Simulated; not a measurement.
# TaSeS (P3m1): further runs

One crystal, TaSeS, is run at these levels: LDA+U; tasks: relaxation of cell and atoms.

Program: an electronic-structure code. These are calculated values, not measurements. Logs are shortened: lines on timing, memory, paths and dates and some standing lists are left out, and cuts for length are marked.

### Step 1. The structure

Symmetry: P3m1, No. 156, trigonal system. Conventional cell: a = 3.433 Å, b = 3.433 Å, c = 6.400 Å, α = 90.00°, β = 90.00°, γ = 120.00°. Around Ta (site symmetry 3m) lie 3 S at 2.49 Å and 3 Se at 2.62 Å. Se (site symmetry 3m) has 3 Ta at 2.62 Å as nearest neighbours. Around S (site symmetry 3m) lie 3 Ta at 2.49 Å.

The cell comes from a database or a generator and needn't be the stable form of this composition.

### Step 2. Relaxation of cell and atoms, LDA+U

File input.yaml:

```yaml
crystal:
  lattice:
    - [3.4333277683, 0.0, 0.0]
    - [-1.7166638842, 2.9733490669, 0.0]
    - [0.0, 0.0, 6.39995]
  atoms:
    - { symbol: Ta, position: [0.0, 0.0, 0.010597] }
    - { symbol: Se, position: [0.6666666667, 0.3333333333, 0.743908] }
    - { symbol: S, position: [0.3333333333, 0.6666666667, 0.245495] }
hamiltonian:
  xc: lda
  pseudopotentials: { kind: paw }
  hubbard: { sites: [{ species: Ta, l: d, u_eff: 4.0 }] }
kpoints:
  mp_grid: { grid: [9, 9, 4] }
scf:
  occupations: { method: fermi_dirac, width: 0.05 }
output:
  forces: true
  stress: true
  eigenvalues: true
relax:
  f_tol: 0.01
  max_steps: 40
  cell: { stress_tol: 0.05 }
```

Potentials or basis: built-in PAW.

Started as:

```
$ dft run input.yaml --threads 2 --pin off --max-ram 5632MiB --backend cpu --events-out ev --progress --plain --runs-dir out
```

Log:

```text
Warning: RAYON_NUM_THREADS=2 ignored (pool sized by the plan → 2); use --threads N
Ta: projections on atomic orbitals take those of the free atom [Kr 4d10 4f14] 5s2 5p6 5d3 6s2, of charge +0.00 (hamiltonian.pseudopotentials.projection_atoms); the dataset's partial waves leave at most 6.0e-5 of an orbital's norm unspanned inside its sphere
Se: projections on atomic orbitals take those of the free atom [Ar] 3d10 4s2 4p4, of charge +0.00 (hamiltonian.pseudopotentials.projection_atoms); the dataset's partial waves leave at most 2.3e-6 of an orbital's norm unspanned inside its sphere
S: projections on atomic orbitals take those of the free atom [Ne] 3s2 3p4, of charge +0.00 (hamiltonian.pseudopotentials.projection_atoms); the dataset's partial waves leave at most 1.6e-7 of an orbital's norm unspanned inside its sphere
Engine: dft, aarch64-unknown-linux-gnu
Pseudopotentials: kind: paw
Pseudopotential: Ta, paw, valence charge 13, recommended cutoff 420 eV (normal), Ta.paw
Pseudopotential: Se, paw, valence charge 16, recommended cutoff 420 eV (normal), Se.paw
Pseudopotential: S, paw, valence charge 6, recommended cutoff 420 eV (normal), S.paw
Functional definition: SPW92
  exchange = slater_x
  correlation = pw_c
Crystal: 3 atoms, lattice volume = 65.334 Å³
Basis set: ecut = 420 eV, 1305 PW (Γ)
Bands: 22, of which v1, the nominal top of the filled ones, is band 18 counted from 1 (17 counted from 0)
Symmetry: 6 space group operations
Space group: P3m1 (ITA 156), of the structure as read, at distance tolerance 4.0e-5 Å
k-points: 43 of 324 (time reversal used)
Non-local potential: Ta, projectors of the file, l = 0: 3, l = 1: 2, l = 2: 2, l = 3: 1
Non-local potential: Se, projectors of the file, l = 0: 2, l = 1: 2, l = 2: 3, l = 3: 1
Non-local potential: S, projectors of the file, l = 0: 2, l = 1: 2, l = 2: 2
PAW form: soft (Blöchl's): semilocal exchange-correlation on the pseudo side does not see the compensation charge
PAW frozen core: Ta, regenerated for the run's functional, and the local potential with it (the file was generated under x = pbe(κ = 0.804, μ = 0.2195149727645171), c = pbe(β = 0.06672455060314922))
PAW frozen core: Se, regenerated for the run's functional, and the local potential with it (the file was generated under x = pbe(κ = 0.804, μ = 0.2195149727645171), c = pbe(β = 0.06672455060314922))
PAW frozen core: S, regenerated for the run's functional, and the local potential with it (the file was generated under x = pbe(κ = 0.804, μ = 0.2195149727645171), c = pbe(β = 0.06672455060314922))
PAW one-centre angular grid: Ta, 590 points (default); XC on 64 Gauss nodes
PAW one-centre angular grid: Se, 590 points (default); XC on 64 Gauss nodes
PAW one-centre angular grid: S, 110 points (default); XC on 64 Gauss nodes
Initial density: superposition of atomic densities (chi_scale 0.1, normalization cell, long waves of neutral atoms under a Hubbard term (reshape's long-wave potential 0.12 eV rms, cloud 2.90 Å wide))
Initial wavefunctions: pseudopotential atomic-orbital guess
Functional: x = slater, c = lda
SCF iter   1: F=—  HF=-15935.298595 eV  |F-HF|=—  |Δ(HF+E_count)|=         —  Δρ=6.33e-2  dr2=1.18e1  ethr=3.10e-3  ⟨swp⟩=6.1  Hψ=4639  notcnv=0
preconditioner: auto → LDOS  [metal: Δε(μ)=0.058 eV  Ē_g=8.015 eV  σ=0.050 eV  W_gap=0.27  n_scr=22 (ndim 8)  ℏωp=18.9 eV  f_vac=0.020  D(μ)=2.35/eV (n_scr^D=22)  β→1.0]
SCF iter   2: F=—  HF=-15933.588308 eV  |F-HF|=—  |Δ(HF+E_count)|=    1.71e0  Δρ=2.54e-2  dr2=8.90e-1  ethr=3.10e-3  ⟨swp⟩=3.0  Hψ=2353  notcnv=0
SCF iter   3: F=—  HF=-15933.498418 eV  |F-HF|=—  |Δ(HF+E_count)|=   8.99e-2  Δρ=1.10e-2  dr2=7.22e-2  ethr=2.54e-3  ⟨swp⟩=2.1  Hψ=1870  notcnv=0
SCF iter   4: F=—  HF=-15933.469712 eV  |F-HF|=—  |Δ(HF+E_count)|=   2.87e-2  Δρ=5.38e-3  dr2=3.43e-2  ethr=2.06e-4  ⟨swp⟩=2.3  Hψ=2065  notcnv=0
SCF iter   5: F=—  HF=-15933.453140 eV  |F-HF|=—  |Δ(HF+E_count)|=   1.66e-2  Δρ=2.03e-3  dr2=3.38e-3  ethr=9.81e-5  ⟨swp⟩=2.0  Hψ=1919  notcnv=0  defer=2
SCF iter   6: F=—  HF=-15933.452111 eV  |F-HF|=—  |Δ(HF+E_count)|=   1.03e-3  Δρ=1.01e-3  dr2=5.57e-4  ethr=9.67e-6  ⟨swp⟩=2.0  Hψ=1653  notcnv=0  defer=2
SCF iter   7: F=—  HF=-15933.451971 eV  |F-HF|=—  |Δ(HF+E_count)|=   1.40e-4  Δρ=4.25e-4  dr2=9.63e-5  ethr=1.59e-6  ⟨swp⟩=2.6  Hψ=1668  notcnv=0  defer=2
SCF iter   8: F=—  HF=-15933.451949 eV  |F-HF|=—  |Δ(HF+E_count)|=   2.22e-5  Δρ=1.13e-4  dr2=8.44e-6  ethr=2.75e-7  ⟨swp⟩=2.1  Hψ=1233  notcnv=0  defer=2
[... 51 lines left out ...]
SCF iter   2: F=—  HF=-15933.528943 eV  |F-HF|=—  |Δ(HF+E_count)|=   5.20e-5  Δρ=1.24e-4  dr2=7.27e-6  ethr=4.96e-7  ⟨swp⟩=2.0  Hψ=1272  notcnv=0
SCF iter   3: F=—  HF=-15933.528943 eV  |F-HF|=—  |Δ(HF+E_count)|=   5.69e-7  Δρ=4.83e-5  dr2=9.25e-7  ethr=2.08e-8  ⟨swp⟩=2.0  Hψ=1661  notcnv=0
SCF iter   4: F=—  HF=-15933.528942 eV  |F-HF|=—  |Δ(HF+E_count)|=   4.42e-8  Δρ=1.77e-5  dr2=1.89e-7  ethr=8.57e-10  ⟨swp⟩=6.5  Hψ=4799  notcnv=0
SCF iter   5: F=-15933.528942 eV  HF=-15933.528942 eV  |F-HF|=1.70e-9  |Δ(HF+E_count)|=   1.57e-7  Δρ=8.26e-6  dr2=1.85e-8  ethr=5.40e-10  ⟨swp⟩=4.8  Hψ=3692  notcnv=0
SCF 5 converged in 5 iterations: F = -15933.528942 eV  dr2 = 1.85e-8
relax step   5: F+E_penalty+E_count = -15933.52894231 eV  Δ(F+E_penalty+E_count) = -2.342e-4 eV  max|allowed force component| = 2.134e-3 eV/Å  Δτ_max = 0.0045 Å  P = -0.000 GPa  Ω = 58.814 Å³  energy of the carried Pulay correction = +1.219e-3 eV  (5 SCF iters, dr2 threshold 3.00e-7 eV, accepted)
Initial wavefunctions: pseudopotential atomic-orbital guess (no wavefunctions were taken with the density)
iter 1 solved again at ethr=6.58e-8 eV; its pass at ethr=3.10e-3 eV (dr2=2.30e-5 eV) is discarded
SCF iter   1: F=—  HF=-15933.528028 eV  |F-HF|=—  |Δ(HF+E_count)|=         —  Δρ=8.75e-5  dr2=5.05e-7  ethr=6.58e-8  ⟨swp⟩=3.1  Hψ=6925  notcnv=0
preconditioner: auto → LDOS  [metal: Δε(μ)=0.045 eV  Ē_g=8.691 eV  σ=0.050 eV  W_gap=0.22  n_scr=22 (ndim 8)  ℏωp=20.0 eV  f_vac=0.010  D(μ)=1.76/eV (n_scr^D=10)  β→1.0]
SCF iter   2: F=—  HF=-15933.528029 eV  |F-HF|=—  |Δ(HF+E_count)|=   1.47e-6  Δρ=1.91e-5  dr2=2.88e-7  ethr=1.44e-9  ⟨swp⟩=2.7  Hψ=1751  notcnv=0
SCF iter   3: F=—  HF=-15933.528029 eV  |F-HF|=—  |Δ(HF+E_count)|=   5.26e-7  Δρ=9.00e-6  dr2=1.45e-8  ethr=8.24e-10  ⟨swp⟩=2.0  Hψ=1657  notcnv=0
SCF iter   4: F=—  HF=-15933.528029 eV  |F-HF|=—  |Δ(HF+E_count)|=   1.16e-8  Δρ=2.46e-6  dr2=2.30e-9  ethr=4.15e-11  ⟨swp⟩=2.0  Hψ=1658  notcnv=0
SCF iter   5: F=—  HF=-15933.528029 eV  |F-HF|=—  |Δ(HF+E_count)|=   1.23e-9  Δρ=1.32e-6  dr2=6.91e-10  ethr=6.57e-12  ⟨swp⟩=2.9  Hψ=1641  notcnv=0
SCF iter   6: F=—  HF=-15933.528029 eV  |F-HF|=—  |Δ(HF+E_count)|=  5.28e-11  Δρ=6.94e-7  dr2=1.75e-10  ethr=1.97e-12  ⟨swp⟩=1.9  Hψ=1197  notcnv=0
SCF iter   7: F=-15933.528029 eV  HF=-15933.528029 eV  |F-HF|=1.82e-12  |Δ(HF+E_count)|=  4.37e-11  Δρ=1.90e-7  dr2=9.94e-12  ethr=1.00e-12  ⟨swp⟩=5.0  Hψ=4467  notcnv=0
SCF 6 converged in 7 iterations: F = -15933.528029 eV  dr2 = 9.94e-12
relax step   6: F+E_penalty+E_count = -15933.52802875 eV  Δ(F+E_penalty+E_count) = +9.136e-4 eV  max|allowed force component| = 2.525e-3 eV/Å  Δτ_max = 0.0000 Å  P = -0.010 GPa  Ω = 58.814 Å³  stress off target by 2.09e-2 GPa  SCF on the basis re-selected at this cell (its energy is not comparable with the rows above)  (7 SCF iters)
basis re-selected at this cell: Δ(F+E_penalty+E_count) = +9.136e-4 eV, ΔP = -0.010 GPa vs the last step (what re-selecting the basis moved, of the pressure what is left beyond the Pulay correction that the steps carried, after the strain that the cell walked since its last selection, with what the two solves' SCF thresholds leave and, on support functions, any second-order correction that the steps lacked; it is no measure of the basis error at this ecutwfc). The dense FFT grid was sized anew with the basis: this SCF ran on 24×24×40 points, the steps before it on 24×24×45, so part of this shift can come from that change (see relax.cell in the input reference). This SCF's stress stands 2.09e-2 GPa from its target on what of the cell is left free (relax.cell.stress_tol is 5.00e-2 GPa) and its largest allowed force component is 2.53e-3 eV/Å (relax.f_tol is 1.00e-2 eV/Å): within both
SCF converged after 7 iterations
Free energy (F): -15933.528029 eV
Harris-Foulkes:  -15933.528029 eV  (|F-HF|=1.82e-12)
Internal energy: -15933.514374 eV  (E = F + TS)
E sigma→0 (E₀):  -15933.521201 eV
Entropy (-TS):   -0.013655 eV (-4.552 meV/atom)
Fermi energy:    11.902155 eV
--- Per-component energies (eV) ---
  E_band       = -518.318987
  E_kinetic    = 594.521057
  E_local      = -3621.933443  (includes V_loc(G=0)·N_el)
  E_nonlocal   = -539.981976
  E_hartree    = 1674.648655
  E_xc         = -418.232343
  E_vxc        = -392.284798  (∫ρ·V_xc dr)
  E_hubbard    = 4.726009  (on-site DFT+U / exact-exchange correction)
  E_vhub       = 1.721447  (the Hubbard potential's part of the band-sum identity)
  E_paw        = -10544.338693  (= ΣΔE_a)
  E_vpaw       = 90.341880  (= ΣTr[D̂ρ^β])
  E_aug_tail   = -0.000452  (compensation charges beyond the density's cutoff)
  E_ewald      = -3085.552650
  E_core_change = 2.629463  (= ΣΔE_core)
  E_smearing   = -0.013655  (= −TS)
  E_closure    = 0.000000  (closes the sum)
  Σ components = -15933.528029   (vs F -15933.528029, Δ=0.00e0)
--- Forces (eV/Å), atoms counted from 1 ---
  atom   1  Ta     0.00000000    -0.00000000    -0.00088412
  atom   2  Se    -0.00000000     0.00000000    -0.00164685
  atom   3  S      0.00000000     0.00000000     0.00252207
  max |Σ_I F_I| component: 8.90e-6 eV/Å
--- Stress (GPa, compression-positive) ---
       -0.004069      -0.000000       0.000000
       -0.000000      -0.004069       0.000000
        0.000000       0.000000      -0.020917
  P = ⅓ Tr σ = -0.0097 GPa (-0.097 kbar)
--- Band table (eV; the first three rows and the last of 43) ---
  k-point 0: bands = ["-57.2766", "-36.1162", "-36.1162", "-36.1073", "-36.1073", "-36.1065", "-23.7205", "-23.7205", "-23.7091", "-3.3427", "-1.3957", "4.7246", "8.2455", "8.2455", "10.7651", "11.6545", "11.6545", "11.8280", "12.1292", "12.1292", "15.5900", "15.5900"]
  k-point 1: bands = ["-57.2764", "-36.1162", "-36.1162", "-36.1073", "-36.1073", "-36.1065", "-23.7205", "-23.7205", "-23.7092", "-3.1788", "-1.7071", "5.3441", "8.2692", "8.2692", "9.3144", "11.5332", "11.5332", "12.1118", "12.1118", "12.5846", "15.8627", "15.8627"]
  k-point 2: bands = ["-57.2761", "-36.1162", "-36.1162", "-36.1073", "-36.1073", "-36.1065", "-23.7205", "-23.7205", "-23.7093", "-2.9228", "-2.0972", "6.3505", "7.9249", "8.2938", "8.2938", "11.4195", "11.4195", "12.0945", "12.0945", "12.8781", "16.1507", "16.1507"]
  k-point 42: bands = ["-57.2648", "-36.1162", "-36.1160", "-36.1066", "-36.1064", "-36.1049", "-23.9016", "-23.8983", "-23.6491", "-1.0882", "-1.0427", "6.3974", "6.5172", "6.5374", "7.8087", "8.4235", "8.4373", "13.0288", "13.0857", "13.3400", "16.6949", "17.0022"]
Occupation matrices written to <dir>
--- Relaxed structure (5 steps of the walk, 5 accepted, 1 SCFs on fresh bases) ---
  F+E_penalty+E_count = -15933.52802875 eV   max|allowed force component| = 2.525e-3 eV/Å   (the final SCF, on the basis selected at the relaxed cell)
  cell:  # Å, volume = 58.8143 Å³
    - [3.379248438527917, 2.841293008137258e-11, -7.880451020689968e-33]
    - [-1.6896242192885647, 2.9265149934498664, 1.6653352513432342e-33]
    - [-1.468968182272045e-32, -4.896560607573483e-33, 5.94719078139329]
  atoms:
    - { symbol: Ta, position: [1.2027584832658032e-33, 8.348531067960114e-34, 0.010603188922808196] }
    - { symbol: Se, position: [0.6666666666666666, 0.33333333333333326, 0.7278894559404406] }
    - { symbol: S, position: [0.33333333333333337, 0.6666666666666666, 0.2615073551367511] }
```

Wall time 27 s (2 threads of Arm Neoverse V2, shared host); peak memory 0.44 GiB.

What came out:

```
Free energy                            : -15933.5280 eV
Relaxed volume                         : 19.60 Å³/atom
Relaxed cell                           : a = 3.379 Å, b = 3.379 Å, c = 5.947 Å, α = 90.00°, β = 90.00°, γ = 120.00°
Space group after relaxing (to 0.05 Å) : P3m1 (No. 156)
Energy gained by relaxing              : 25.4 meV/atom
Ionic steps                            : 6
Pressure after relaxing                : 0.0 GPa
Band gap on the k mesh                 : none (metal or under the smearing width)
```

Forces on the atoms (eV/Å):
```
Ta   0.000  0.000 -0.001
Se   0.000  0.000 -0.002
S    0.000  0.000  0.003
```

The path:
```
step  energy change (eV)  largest force (eV/Å)  volume (Å³)
   1              0.0000                0.5640        65.33
   2             -0.0266                0.9311        58.61
   3             -0.0750                0.0044        59.25
   4             -0.0768                0.0331        58.61
   5             -0.0770                0.0021        58.81
   6             -0.0761                0.0025        58.81
```

Final structure:
```xyz
3
Lattice="3.3792 0.0000 0.0000 -1.6896 2.9265 0.0000 0.0000 0.0000 5.9472" Properties=species:S:1:pos:R:3 pbc="T T T"
Ta    0.0000    0.0000    0.0631
Se    1.6896    0.9755    4.3289
S     0.0000    1.9510    1.5552
```

Eigenvalues of the final occupation matrices:
```csv
site,spin,trace,eigenvalues
site 1,1,1.93,0.36 0.36 0.38 0.42 0.42
```

Caveat: the plane-wave basis is chosen anew once the cell has moved, so the energies of steps on either side of that aren't comparable; U without spin polarisation on a metal has little footing; the PAW data sets come from PBE, with cores solved anew for the run's functional, which leaves a small shift of forces and pressure. The run has no spin-orbit coupling, so splittings on Ta are missing.

### Step 3. Relaxation of cell and atoms, LDA+U

Edit input.yaml of step 2 so:

```diff
@@ -12,3 +12,3 @@
   pseudopotentials: { kind: paw }
-  hubbard: { sites: [{ species: Ta, l: d, u_eff: 4.0 }] }
+  hubbard: { sites: [{ species: Ta, l: d, u_eff: 5.0 }] }
 kpoints:
```

Potentials or basis: built-in PAW.

Started as:

```
$ dft run input.yaml --threads 2 --pin off --max-ram 5632MiB --backend cpu --events-out ev --progress --plain --runs-dir out
```

Wall time 39 s (2 threads of Arm Neoverse V2, shared host); peak memory 0.44 GiB.

The run converged. Its results:

```
Free energy                            : -15932.3493 eV
Relaxed volume                         : 19.75 Å³/atom
Relaxed cell                           : a = 3.391 Å, b = 3.391 Å, c = 5.951 Å, α = 90.00°, β = 90.00°, γ = 120.00°
Space group after relaxing (to 0.05 Å) : P3m1 (No. 156)
Energy gained by relaxing              : 21.7 meV/atom
Ionic steps                            : 9
Pressure after relaxing                : 0.0 GPa
Band gap on the k mesh                 : none (metal or under the smearing width)
```

Step by step:
```csv
step,energy change (eV),largest force (eV/Å),volume (Å³)
1,0.0000,0.5492,65.33
2,-0.0223,0.9292,59.67
3,-0.0639,0.0062,59.42
4,-0.0655,0.0288,59.36
5,-0.0658,0.0061,59.19
6,-0.0658,0.0015,59.30
7,-0.0650,0.0013,59.30
8,-0.0650,0.0002,59.24
9,-0.0650,0.0002,59.24
```

Final structure:
```
Ta Se S
1.0
     3.39053    0.00000    0.00000
    -1.69526    2.93628    0.00000
     0.00000    0.00000    5.95089
Ta Se S
1 1 1
Direct
  0.00000 0.00000 0.01061
  0.66667 0.33333 0.72862
  0.33333 0.66667 0.26076
```

Levels at points of the mesh, in eV from the Fermi level:
```tsv
k point	band 14	band 15	band 16	band 17	band 18	band 19	band 20	band 21	band 22
(0.00, 0.00, 0.00)	-3.71	-1.19	-0.34	-0.34	-0.05	0.21	0.21	3.63	3.63
(0.00, 0.00, -0.50)	-3.66	-3.66	-0.57	-0.57	0.18	0.18	0.97	4.18	4.18
```

Eigenvalues of the final occupation matrices:
```csv
site,spin,trace,eigenvalues
site 1,1,1.91,0.35 0.35 0.37 0.42 0.42
```

Caveat: the plane-wave basis is chosen anew once the cell has moved, so the energies of steps on either side of that aren't comparable; U without spin polarisation on a metal has little footing; the PAW data sets come from PBE, with cores solved anew for the run's functional, which leaves a small shift of forces and pressure.
